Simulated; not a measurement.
ZnPt: do energies and stresses tell the same story?

All numbers below come from DFT PBEsol, scalar-relativistic, plane waves, PAW.

Cutoff 420 eV; k points 14×14×12 on the computed 2-atom cell (Γ-centred); Gaussian smearing, width 0.10 eV; no spin polarisation.

Relaxed cell: P4/mmm, a = 2.836 Å, b = 2.836 Å, c = 3.470 Å, α = 90.00°, β = 90.00°, γ = 90.00°, 2 atoms in the primitive cell. Whether it is the stable form of this composition wasn't checked.

Energies at zero smearing and pressures from the stress tensor, at volumes with shape and atoms relaxed:
```tsv
V (Å³/atom)	E − E(first) (meV/atom)	P (GPa)
12.278	0.00	36.01
12.696	-78.42	24.39
13.115	-129.10	14.72
13.533	-156.71	6.68
13.952	-165.14	0.00
14.370	-157.66	-5.56
14.789	-136.95	-10.16
15.347	-92.61	-15.09
```

Q: Check P = −dE/dV between neighbouring volumes, and get the bulk modulus from the pressures alone.

A: With 1 eV/Å³ = 160.2 GPa:
| middle V (Å³/atom) | −ΔE/ΔV (GPa) | mean P (GPa) |
| --- | --- | --- |
| 12.487 | 30.019 | 30.201 |
| 12.905 | 19.399 | 19.556 |
| 13.324 | 10.568 | 10.702 |
| 13.742 | 3.230 | 3.342 |
| 14.161 | -2.864 | -2.778 |
| 14.580 | -7.928 | -7.860 |
| 15.068 | -12.729 | -12.628 |

The two differ by 0.18 GPa at most. The mean of two end pressures misses the average over a step by about ΔV² P″/12, up to 0.18 GPa here; with that taken off 0.01 GPa remains. Around V = 13.952 Å³/atom, the two neighbours give B = −V ΔP/ΔV = 13.952 × 12.24 / 0.837 = 204.0 GPa, against B0 = 202.6 GPa from the Birch–Murnaghan fit of the energies.

Spin–orbit coupling is left out, which can shift energies with elements as heavy as these.

Cost: 9 runs of about 4.5 core-minutes in all, on Arm Neoverse V1 (shared hosts).